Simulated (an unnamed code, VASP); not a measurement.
## Two plane-wave programs on RbH

```xyz
2
Lattice="0.0000 2.9690 2.9690 2.9690 0.0000 2.9690 2.9690 2.9690 0.0000" Properties=species:S:1:pos:R:3 pbc="T T T"
Rb    2.9690    2.9690    2.9690
H     0.0000    0.0000    0.0000
```

Alike in both runs: functional PBE; dispersion D3(BJ); k mesh 8 × 8 × 8; occupations gaussian, width 0.02 eV; no spin polarisation.

The unnamed code relaxed the structure, and its values are those at the end. VASP's run is a single point on that final structure, the one shown.

|  | VASP | unnamed code |
| --- | --- | --- |
| version | VASP 6.6.1 | unnamed code |
| potentials or method | VASP PAW PBE potentials, release 64 (Rb_sv, H) | scalar-relativistic, plane waves, PAW |
| plane-wave cutoff (eV) | 520 | 420 |
| valence electrons in the cell | 10 | 10 |

```tsv
	VASP	unnamed code	unnamed code less VASP
gap on the k mesh at the Fermi level (eV)	2.89	2.89	+0.003
least direct gap on the mesh (eV)	2.89	2.89	+0.003
pressure (GPa)	0.0	0.0	0.00
```

A k mesh can miss the band edges.

Cost of the runs:

|  | unnamed code | VASP |
| --- | --- | --- |
| wall time | 4.5 s | not given |
| run on | 1 thread | 1 core |
| processor | Arm Neoverse V1 | Intel Xeon Platinum 8488C (Sapphire Rapids) |
| launch command | `dft run input.yaml --threads 1 --pin off --max-ram 2048MiB --backend cpu --events-out ev --progress --plain --runs-dir out` | `mpirun -np 1 vasp_std > vasp.out` |

Each time is that of a single run on a host shared with other jobs, which can slow it. The unnamed code's time covers its whole relaxation, of 4 steps. The unnamed code was a development build.
